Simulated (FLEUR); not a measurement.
# InRh (Pm-3m) in FLEUR: notebook

One crystal, InRh, is run at these levels: r2SCAN, SCAN, TPSS; tasks: band structure.

Program: FLEUR MaX-R8.1 (later development tree). These are calculated values, not measurements. Logs are shortened: lines on timing, memory, paths and dates and some standing lists are left out, and cuts for length are marked.

**1. The crystal as given**

The structure is cubic, space group Pm-3m (No. 221). Conventional cell: a = 3.196 Å, b = 3.196 Å, c = 3.196 Å, α = 90.00°, β = 90.00°, γ = 90.00°. Around In (site symmetry m-3m) lie 8 Rh at 2.77 Å. Rh (site symmetry m-3m) is surrounded by 8 In at 2.77 Å.

**2. Band structure, r2SCAN**

The input, inp.xml:

```xml
<?xml version="1.0" encoding="UTF-8" standalone="no"?>
<fleurInput fleurInputVersion="0.39">
   <comment>
      InRh                                                                                                
   </comment>
   <calculationSetup>
      <cutoffs Kmax="4.32" Gmax="13.4" GmaxXC="13.4" numbands="0"/>
      <scfLoop itmax="80" minDistance="0.0001" maxIterBroyd="30" imix="Anderson" alpha="0.05" precondParam="0.0" spinf="2.0" sdNocoIR="T"/>
      <coreElectrons ctail="F" frcor="F" kcrel="0" coretail_lmax="0"/>
      <xcFunctional name="LibXC" relativisticCorrections="F">
         <LibXCName exchange="mgga_x_r2scan" correlation="mgga_c_r2scan"/>
         <AuxGGA exchange="117" correlation="130"/>
      </xcFunctional>
      <magnetism jspins="1"/>
      <soc l_soc="F" theta="0.0" phi="0.0" spav="F"/>
      <expertModes spex="0" secvar="F"/>
      <geometryOptimization l_f="F" forcealpha="1.0" forcemix="BFGS" epsdisp="0.00001" epsforce="0.00001"/>
      <ldaU l_linMix="F" mixParam="0.05" spinf="1.0"/>
   </calculationSetup>
   <cell>
      <bzIntegration valenceElectrons="38.0" mode="hist" fermiSmearingEnergy="0.00183747">
         <kPointListSelection listName="default-1"/>
         <!-- k-points included here -->
         <xi:include xmlns:xi="http://www.w3.org/2001/XInclude" href="kpts.xml"> </xi:include>
[... 36 lines left out ...]
            <stateOccupation state="(4d5/2)" spinUp="2.400000" spinDown="2.400000"/>
         </electronConfig>
         <energyParameters s="5" p="5" d="4" f="4"/>
         <lo type="SCLO" l="0" n="4" eDeriv="0"/>
         <lo type="SCLO" l="1" n="4" eDeriv="0"/>
         <lo type="SCLO" l="1" n="4" eDeriv="1"/>
         <lo type="SCLO" l="2" n="4" eDeriv="2"/>
         <lo type="SCLO" l="3" n="4" eDeriv="2"/>
      </species>
   </atomSpecies>
   <atomGroups>
      <atomGroup species="Indium (In)">
         <relPos label="                   1">1.000/2.000 1.000/2.000 1.000/2.000</relPos>
         <force calculate="T" relaxXYZ="TTT"/>
      </atomGroup>
      <atomGroup species="Rhodium (Rh)">
         <relPos label="                   2">.0000000000 .0000000000 .0000000000</relPos>
         <force calculate="T" relaxXYZ="TTT"/>
      </atomGroup>
   </atomGroups>
   <output dos="F" band="F" slice="F">
      <checks vchk="F" cdinf="F"/>
      <bandDOS minEnergy="-.5*Htr" maxEnergy="0.5*Htr" sigma="0.015" storeEVData="T"/>
      <vacuumDOS vacdos="F" integ="F" star="F" nstars="0" locx1="0.0" locy1="0.0" locx2="0.0" locy2="0.0" nstm="0" tworkf="0.0"/>
      <unfoldingBand unfoldBand="F" supercellX="1" supercellY="1" supercellZ="1"/>
      <plotting iplot="0" polar="F">
         <plot TwoD="T" vec1="  1.0  0.0  0.0" vec2="  0.0  1.0  0.0" vec3="  0.0  0.0  1.0" zero="  0.0  0.0  0.0" file="plot"/>
      </plotting>
      <chargeDensitySlicing numkpt="0" minEigenval="0.0" maxEigenval="0.0" nnne="0" pallst="F"/>
      <specialOutput eonly="F"/>
      <moessbauerParams electricFieldGradient="T" isomerShift="T" coreHyperfine="T" valenceHyperfine="T"/>
      <magneticCircularDichroism mcd="F" energyLo="-10.0" energyUp="0.0"/>
   </output>
  <!-- We include the file relax.xml here to enable relaxations (see documentation) -->
  <xi:include xmlns:xi="http://www.w3.org/2001/XInclude" href="relax.xml"> <xi:fallback/> </xi:include>
</fleurInput>
```

The input, crystal.txt:

```
InRh
&input cartesian=F /
3.1960000000  0.0000000000  0.0000000000
0.0000000000  3.1960000000  0.0000000000
0.0000000000  0.0000000000  3.1960000000
1.8897261246
1.0 1.0 1.0

2
49 0.5000000000  0.5000000000  0.5000000000
45 0.0000000000  0.0000000000  0.0000000000

&kpt div1=8 div2=8 div3=8 gamma=T /
```

The input, inp.xml (bands):

```
<?xml version="1.0" encoding="UTF-8" standalone="no"?>
<fleurInput fleurInputVersion="0.39">
   <comment>
      InRh                                                                                                
   </comment>
   <calculationSetup>
      <cutoffs Kmax="4.32" Gmax="13.4" GmaxXC="13.4" numbands="0"/>
      <scfLoop itmax="80" minDistance="0.0001" maxIterBroyd="30" imix="Anderson" alpha="0.05" precondParam="0.0" spinf="2.0" sdNocoIR="T"/>
      <coreElectrons ctail="F" frcor="F" kcrel="0" coretail_lmax="0"/>
      <xcFunctional name="LibXC" relativisticCorrections="F">
         <LibXCName exchange="mgga_x_r2scan" correlation="mgga_c_r2scan"/>
         <AuxGGA exchange="117" correlation="130"/>
      </xcFunctional>
      <magnetism jspins="1"/>
      <soc l_soc="F" theta="0.0" phi="0.0" spav="F"/>
      <expertModes spex="0" secvar="F"/>
      <geometryOptimization l_f="F" forcealpha="1.0" forcemix="BFGS" epsdisp="0.00001" epsforce="0.00001"/>
      <ldaU l_linMix="F" mixParam="0.05" spinf="1.0"/>
   </calculationSetup>
   <cell>
      <bzIntegration valenceElectrons="38.0" mode="hist" fermiSmearingEnergy="0.00183747">
         <kPointListSelection listName="path-1"/>
         <!-- k-points included here -->
         <xi:include xmlns:xi="http://www.w3.org/2001/XInclude" href="kpts.xml"> </xi:include>
      </bzIntegration>
[... 36 lines left out ...]
         </electronConfig>
         <energyParameters s="5" p="5" d="4" f="4"/>
         <lo type="SCLO" l="0" n="4" eDeriv="0"/>
         <lo type="SCLO" l="1" n="4" eDeriv="0"/>
         <lo type="SCLO" l="1" n="4" eDeriv="1"/>
         <lo type="SCLO" l="2" n="4" eDeriv="2"/>
         <lo type="SCLO" l="3" n="4" eDeriv="2"/>
      </species>
   </atomSpecies>
   <atomGroups>
      <atomGroup species="Indium (In)">
         <relPos label="                   1">1.000/2.000 1.000/2.000 1.000/2.000</relPos>
         <force calculate="T" relaxXYZ="TTT"/>
      </atomGroup>
      <atomGroup species="Rhodium (Rh)">
         <relPos label="                   2">.0000000000 .0000000000 .0000000000</relPos>
         <force calculate="T" relaxXYZ="TTT"/>
      </atomGroup>
   </atomGroups>
   <output dos="F" band="T" slice="F">
      <checks vchk="F" cdinf="F"/>
      <bandDOS minEnergy="-.5*Htr" maxEnergy="0.5*Htr" sigma="0.015" storeEVData="T"/>
      <vacuumDOS vacdos="F" integ="F" star="F" nstars="0" locx1="0.0" locy1="0.0" locx2="0.0" locy2="0.0" nstm="0" tworkf="0.0"/>
      <unfoldingBand unfoldBand="F" supercellX="1" supercellY="1" supercellZ="1"/>
      <plotting iplot="0" polar="F">
         <plot TwoD="T" vec1="  1.0  0.0  0.0" vec2="  0.0  1.0  0.0" vec3="  0.0  0.0  1.0" zero="  0.0  0.0  0.0" file="plot"/>
      </plotting>
      <chargeDensitySlicing numkpt="0" minEigenval="0.0" maxEigenval="0.0" nnne="0" pallst="F"/>
      <specialOutput eonly="F"/>
      <moessbauerParams electricFieldGradient="T" isomerShift="T" coreHyperfine="T" valenceHyperfine="T"/>
      <magneticCircularDichroism mcd="F" energyLo="-10.0" energyUp="0.0"/>
   </output>
  <!-- We include the file relax.xml here to enable relaxations (see documentation) -->
  <xi:include xmlns:xi="http://www.w3.org/2001/XInclude" href="relax.xml"> <xi:fallback/> </xi:include>
</fleurInput>
```

Potentials or basis: all-electron, FLAPW.

Started as:

```
> inpgen -f crystal.txt -profile fastHighL
> # inp.xml edited to the form shown
> fleur_MPI
> fleur_MPI   # second run, on inp.xml (bands)
```

The log of the run:

```text
Welcome to FLEUR        (www.flapw.de)
      MaX-Release 8.1          (www.max-centre.eu)
 func_ids         498         497         498         497
 MetaGGA potential functional detected - V_tau will be computed
 Auxiliary Potential for radial basis: exchange=         117  correlation=         130
The functional 'Re-regularized SCAN exchange by Furness et al' is an exchange functional, it belongs to the 'MGGA' family and is defined in the reference(s):
[1] J. W. Furness, A. D. Kaplan, J. Ning, J. P. Perdew, and J. Sun.,  J. Phys. Chem. Lett. 11, 8208-8215 (2020)
[2] J. W. Furness, A. D. Kaplan, J. Ning, J. P. Perdew, and J. Sun.,  J. Phys. Chem. Lett. 11, 9248-9248 (2020)
The functional 'Re-regularized SCAN correlation by Furness et al' is a correlation functional, it belongs to the 'MGGA' family and is defined in the reference(s):
[1] J. W. Furness, A. D. Kaplan, J. Ning, J. P. Perdew, and J. Sun.,  J. Phys. Chem. Lett. 11, 8208-8215 (2020)
[2] J. W. Furness, A. D. Kaplan, J. Ning, J. P. Perdew, and J. Sun.,  J. Phys. Chem. Lett. 11, 9248-9248 (2020)
 Using same functional for VXC and EXC

 ========== k-point set info ==========
 Selected k-point list: default-1
 k-point list type: mesh
 8 x 8 x 8
 Number of k points: 35

 ------------Calculation Setup---------------------------
 Number of MPI-tasks      :            1
 Number of PE/node        :            1
 Number of OMP-threads    :            1
 Most efficient MPI parallelization for:
           1           5           7          35
 Additional eigenvalue parallelization possible
 Number of basis functions:          376
 Approximate size of matrices (H+S) per k-point:         0.002 GB
 --------------------------------------------------------
The functional 'Hammer, Hansen, and Norskov' is an exchange functional, it belongs to the 'GGA' family and is defined in the reference(s):
[... 6 lines left out ...]
 Reset of history
 Reset of history
 Iteration:     1   Distance:      30.56269446 me/bohr^3
The functional 'Hammer, Hansen, and Norskov' is an exchange functional, it belongs to the 'GGA' family and is defined in the reference(s):
[1] B. Hammer, L. B. Hansen, and J. K. Nørskov.,  Phys. Rev. B 59, 7413 (1999)
The functional 'Perdew, Burke & Ernzerhof' is a correlation functional, it belongs to the 'GGA' family and is defined in the reference(s):
[1] J. P. Perdew, K. Burke, and M. Ernzerhof.,  Phys. Rev. Lett. 77, 3865 (1996)
[2] J. P. Perdew, K. Burke, and M. Ernzerhof.,  Phys. Rev. Lett. 78, 1396 (1997)
 Using same functional for VXC and EXC
 Iteration:     2   Distance:      28.76442486 me/bohr^3
The functional 'Hammer, Hansen, and Norskov' is an exchange functional, it belongs to the 'GGA' family and is defined in the reference(s):
[1] B. Hammer, L. B. Hansen, and J. K. Nørskov.,  Phys. Rev. B 59, 7413 (1999)
The functional 'Perdew, Burke & Ernzerhof' is a correlation functional, it belongs to the 'GGA' family and is defined in the reference(s):
[1] J. P. Perdew, K. Burke, and M. Ernzerhof.,  Phys. Rev. Lett. 77, 3865 (1996)
[2] J. P. Perdew, K. Burke, and M. Ernzerhof.,  Phys. Rev. Lett. 78, 1396 (1997)
 Using same functional for VXC and EXC
 Iteration:     3   Distance:      27.31422867 me/bohr^3
The functional 'Hammer, Hansen, and Norskov' is an exchange functional, it belongs to the 'GGA' family and is defined in the reference(s):
[1] B. Hammer, L. B. Hansen, and J. K. Nørskov.,  Phys. Rev. B 59, 7413 (1999)
The functional 'Perdew, Burke & Ernzerhof' is a correlation functional, it belongs to the 'GGA' family and is defined in the reference(s):
[1] J. P. Perdew, K. Burke, and M. Ernzerhof.,  Phys. Rev. Lett. 77, 3865 (1996)
[2] J. P. Perdew, K. Burke, and M. Ernzerhof.,  Phys. Rev. Lett. 78, 1396 (1997)
 Using same functional for VXC and EXC
 Iteration:     4   Distance:       4.74639011 me/bohr^3
The functional 'Hammer, Hansen, and Norskov' is an exchange functional, it belongs to the 'GGA' family and is defined in the reference(s):
[1] B. Hammer, L. B. Hansen, and J. K. Nørskov.,  Phys. Rev. B 59, 7413 (1999)
The functional 'Perdew, Burke & Ernzerhof' is a correlation functional, it belongs to the 'GGA' family and is defined in the reference(s):
[1] J. P. Perdew, K. Burke, and M. Ernzerhof.,  Phys. Rev. Lett. 77, 3865 (1996)
[2] J. P. Perdew, K. Burke, and M. Ernzerhof.,  Phys. Rev. Lett. 78, 1396 (1997)
 Using same functional for VXC and EXC
 Iteration:     5   Distance:       2.24954103 me/bohr^3
The functional 'Hammer, Hansen, and Norskov' is an exchange functional, it belongs to the 'GGA' family and is defined in the reference(s):
[1] B. Hammer, L. B. Hansen, and J. K. Nørskov.,  Phys. Rev. B 59, 7413 (1999)
The functional 'Perdew, Burke & Ernzerhof' is a correlation functional, it belongs to the 'GGA' family and is defined in the reference(s):
[1] J. P. Perdew, K. Burke, and M. Ernzerhof.,  Phys. Rev. Lett. 77, 3865 (1996)
[2] J. P. Perdew, K. Burke, and M. Ernzerhof.,  Phys. Rev. Lett. 78, 1396 (1997)
 Using same functional for VXC and EXC
 Iteration:     6   Distance:       1.80696059 me/bohr^3
The functional 'Hammer, Hansen, and Norskov' is an exchange functional, it belongs to the 'GGA' family and is defined in the reference(s):
[1] B. Hammer, L. B. Hansen, and J. K. Nørskov.,  Phys. Rev. B 59, 7413 (1999)
The functional 'Perdew, Burke & Ernzerhof' is a correlation functional, it belongs to the 'GGA' family and is defined in the reference(s):
[1] J. P. Perdew, K. Burke, and M. Ernzerhof.,  Phys. Rev. Lett. 77, 3865 (1996)
[2] J. P. Perdew, K. Burke, and M. Ernzerhof.,  Phys. Rev. Lett. 78, 1396 (1997)
 Using same functional for VXC and EXC
[... 26 lines left out ...]
[2] J. P. Perdew, K. Burke, and M. Ernzerhof.,  Phys. Rev. Lett. 78, 1396 (1997)
 Using same functional for VXC and EXC
 Iteration:    11   Distance:       0.03541924 me/bohr^3
The functional 'Hammer, Hansen, and Norskov' is an exchange functional, it belongs to the 'GGA' family and is defined in the reference(s):
[1] B. Hammer, L. B. Hansen, and J. K. Nørskov.,  Phys. Rev. B 59, 7413 (1999)
The functional 'Perdew, Burke & Ernzerhof' is a correlation functional, it belongs to the 'GGA' family and is defined in the reference(s):
[1] J. P. Perdew, K. Burke, and M. Ernzerhof.,  Phys. Rev. Lett. 77, 3865 (1996)
[2] J. P. Perdew, K. Burke, and M. Ernzerhof.,  Phys. Rev. Lett. 78, 1396 (1997)
 Using same functional for VXC and EXC
 Iteration:    12   Distance:       0.00462155 me/bohr^3
The functional 'Hammer, Hansen, and Norskov' is an exchange functional, it belongs to the 'GGA' family and is defined in the reference(s):
[1] B. Hammer, L. B. Hansen, and J. K. Nørskov.,  Phys. Rev. B 59, 7413 (1999)
The functional 'Perdew, Burke & Ernzerhof' is a correlation functional, it belongs to the 'GGA' family and is defined in the reference(s):
[1] J. P. Perdew, K. Burke, and M. Ernzerhof.,  Phys. Rev. Lett. 77, 3865 (1996)
[2] J. P. Perdew, K. Burke, and M. Ernzerhof.,  Phys. Rev. Lett. 78, 1396 (1997)
 Using same functional for VXC and EXC
 Iteration:    13   Distance:       0.00422728 me/bohr^3
The functional 'Hammer, Hansen, and Norskov' is an exchange functional, it belongs to the 'GGA' family and is defined in the reference(s):
[1] B. Hammer, L. B. Hansen, and J. K. Nørskov.,  Phys. Rev. B 59, 7413 (1999)
The functional 'Perdew, Burke & Ernzerhof' is a correlation functional, it belongs to the 'GGA' family and is defined in the reference(s):
[1] J. P. Perdew, K. Burke, and M. Ernzerhof.,  Phys. Rev. Lett. 77, 3865 (1996)
[2] J. P. Perdew, K. Burke, and M. Ernzerhof.,  Phys. Rev. Lett. 78, 1396 (1997)
 Using same functional for VXC and EXC
 Iteration:    14   Distance:       0.00057243 me/bohr^3
The functional 'Hammer, Hansen, and Norskov' is an exchange functional, it belongs to the 'GGA' family and is defined in the reference(s):
[1] B. Hammer, L. B. Hansen, and J. K. Nørskov.,  Phys. Rev. B 59, 7413 (1999)
The functional 'Perdew, Burke & Ernzerhof' is a correlation functional, it belongs to the 'GGA' family and is defined in the reference(s):
[1] J. P. Perdew, K. Burke, and M. Ernzerhof.,  Phys. Rev. Lett. 77, 3865 (1996)
[2] J. P. Perdew, K. Burke, and M. Ernzerhof.,  Phys. Rev. Lett. 78, 1396 (1997)
 Using same functional for VXC and EXC
 Iteration:    15   Distance:       0.00005349 me/bohr^3

 ********************************************************************
 Run finished successfully
 Stop message:
   all done
 ********************************************************************
```

Wall time 40 s (1 thread of Arm Neoverse V2, shared host); peak memory 0.09 GiB.

Results:

```yaml
Free_energy: -290312.9483 eV
Band_gap_along_the_path: none (metal or under the smearing width)
Valence_electrons_inside_the_program's_atomic_spheres: In 18.65; Rh 15.98 (radii In 2.27, Rh 2.52 bohr)
```

Levels at the corners of the path, in eV from the Fermi level:
| point | band 16 | band 17 | band 18 | band 19 | band 20 | band 21 | band 22 | band 23 |
| --- | --- | --- | --- | --- | --- | --- | --- | --- |
| Γ | -3.59 | -1.38 | -1.38 | -1.38 | 4.89 | 4.89 | 4.89 | 11.76 |
| X | -3.59 | -2.81 | -2.81 | -1.49 | 0.04 | 10.40 | 11.38 | 11.38 |
| M | -2.47 | -2.47 | -1.98 | -1.98 | -0.57 | 3.11 | 3.81 | 10.64 |
| Γ | -3.59 | -1.38 | -1.38 | -1.38 | 4.89 | 4.89 | 4.89 | 11.76 |
| R | -5.06 | -0.51 | -0.51 | 0.63 | 4.40 | 4.40 | 4.40 | 5.89 |
| X | -3.59 | -2.81 | -2.81 | -1.49 | 0.04 | 10.40 | 11.38 | 11.38 |
| M | -2.47 | -2.47 | -1.98 | -1.98 | -0.57 | 3.11 | 3.81 | 10.64 |
| R | -5.06 | -0.51 | -0.51 | 0.63 | 4.40 | 4.40 | 4.40 | 5.89 |

Core levels (eV from the Fermi level):
```csv
atom,levels
1 In,"1s1/2 -27734.6, 2s1/2 -4148.0, 2p1/2 -3867.4, 2p3/2 -3656.5, 3s1/2 -783.8, 3p1/2 -670.7, 3p3/2 -632.6, 3d3/2 -432.7, 3d5/2 -424.9"
2 Rh,"1s1/2 -23023.8, 2s1/2 -3333.5, 2p1/2 -3085.6, 2p3/2 -2941.0, 3s1/2 -592.2, 3p1/2 -495.3, 3p3/2 -470.4, 3d3/2 -298.9, 3d5/2 -294.0"
```

Caveat: the meta-GGA is that of a development version, with a GGA for the radial functions and cores and without core tails; spin-orbit coupling is left out, which moves the levels of the heavy elements.

**3. Band structure, SCAN**

Changes to inp.xml since step 2:

```diff
@@ -10,3 +10,3 @@
       <xcFunctional name="LibXC" relativisticCorrections="F">
-         <LibXCName exchange="mgga_x_r2scan" correlation="mgga_c_r2scan"/>
+         <LibXCName exchange="mgga_x_scan" correlation="mgga_c_scan"/>
          <AuxGGA exchange="117" correlation="130"/>
```

crystal.txt is that of step 2.

Changes to inp.xml (bands) since step 2:

```diff
@@ -10,3 +10,3 @@
       <xcFunctional name="LibXC" relativisticCorrections="F">
-         <LibXCName exchange="mgga_x_r2scan" correlation="mgga_c_r2scan"/>
+         <LibXCName exchange="mgga_x_scan" correlation="mgga_c_scan"/>
          <AuxGGA exchange="117" correlation="130"/>
```

Potentials or basis: all-electron, FLAPW.

Started as:

```
> inpgen -f crystal.txt -profile fastHighL
> # inp.xml edited to the form shown
> fleur_MPI
> fleur_MPI   # second run, on inp.xml (bands)
```

Run time: 42 s. Hardware: 1 thread of Arm Neoverse V2, shared host; peak memory 0.09 GiB.

The run converged. Its results:

| Item | Value |
| --- | --- |
| Free energy | -290334.4928 eV |
| Band gap along the path | none (metal or under the smearing width) |
| Valence electrons inside the program's atomic spheres | In 18.65; Rh 15.96 (radii In 2.27, Rh 2.52 bohr) |

Levels at the corners of the path, in eV from the Fermi level:
```csv
point,band 16,band 17,band 18,band 19,band 20,band 21,band 22,band 23
Γ,-3.61,-1.39,-1.39,-1.39,4.80,4.80,4.80,11.70
X,-3.61,-2.84,-2.84,-1.50,0.04,10.45,11.36,11.36
M,-2.56,-2.56,-1.99,-1.99,-0.55,3.13,3.73,10.61
Γ,-3.61,-1.39,-1.39,-1.39,4.80,4.80,4.80,11.70
R,-5.11,-0.49,-0.49,0.62,4.28,4.28,4.28,5.91
X,-3.61,-2.84,-2.84,-1.50,0.04,10.45,11.36,11.36
M,-2.56,-2.56,-1.99,-1.99,-0.55,3.13,3.73,10.61
R,-5.11,-0.49,-0.49,0.62,4.28,4.28,4.28,5.91
```

Core levels (eV from the Fermi level):
```csv
atom,levels
1 In,"1s1/2 -27734.5, 2s1/2 -4148.0, 2p1/2 -3867.3, 2p3/2 -3656.5, 3s1/2 -783.8, 3p1/2 -670.6, 3p3/2 -632.5, 3d3/2 -432.7, 3d5/2 -424.9"
2 Rh,"1s1/2 -23023.8, 2s1/2 -3333.6, 2p1/2 -3085.6, 2p3/2 -2941.0, 3s1/2 -592.3, 3p1/2 -495.3, 3p3/2 -470.4, 3d3/2 -299.0, 3d5/2 -294.1"
```

Caveat: the meta-GGA is that of a development version, with a GGA for the radial functions and cores and without core tails; spin-orbit coupling is left out, which moves the levels of the heavy elements.

(Part 1 of 2 ends here.)
